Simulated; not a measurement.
## CuCl2: the effect of functional

CuCl2:

```
CELL_PARAMETERS angstrom
4.42836 0.00000 0.00000
0.00000 4.42836 0.00000
0.00000 0.00000 4.22957
ATOMIC_POSITIONS crystal
Cu 0.00000 0.00000 0.00000
Cl 0.00000 0.50000 0.00000
Cl 0.50000 0.00000 0.00000
```

Measurements of this composition are mostly on another form, of space group No. 12.

The cell isn't the ideal one: volume scaled by 0.94.

Alike in all runs:

| Property | Result |
| --- | --- |
| Program | unnamed code |
| Task | single point |
| Potentials or basis | all-electron LAPW, scalar-relativistic |
| Basis error allowed | 0.002 eV/atom |
| k mesh | 6 × 6 × 6 |
| Occupations | fermi-dirac, width 0.05 eV |
| Spin | no spin polarisation |

```tsv
functional	cutoff	pressure (GPa)
LDA	298 eV (chosen from the basis error)	?
PBEsol	297 eV (chosen from the basis error)	0.7
r2SCAN	297 eV (chosen from the basis error)	1.7
```

Task: What does the run with functional LDA give?

Result: Pressure -1.2 GPa.

Caveats: an odd number of electrons without spin polarisation forces a metal; a magnetic or distorted state may lie lower; the run has no spin polarisation; this functional lacks dispersion, which binds the layers, so the pressure and a relaxed spacing across them are unreliable (some runs).

Wall-clock times with 3 atoms in the input: PBEsol single point, 26 s; LDA single point, 28 s; r2SCAN single point, 30 s. They ran on 2 threads of Intel Xeon at 2.5 GHz (Skylake/Cascade Lake). The times give a sense of scale, and aren't a controlled comparison. The hosts were shared, and the program was a development build.
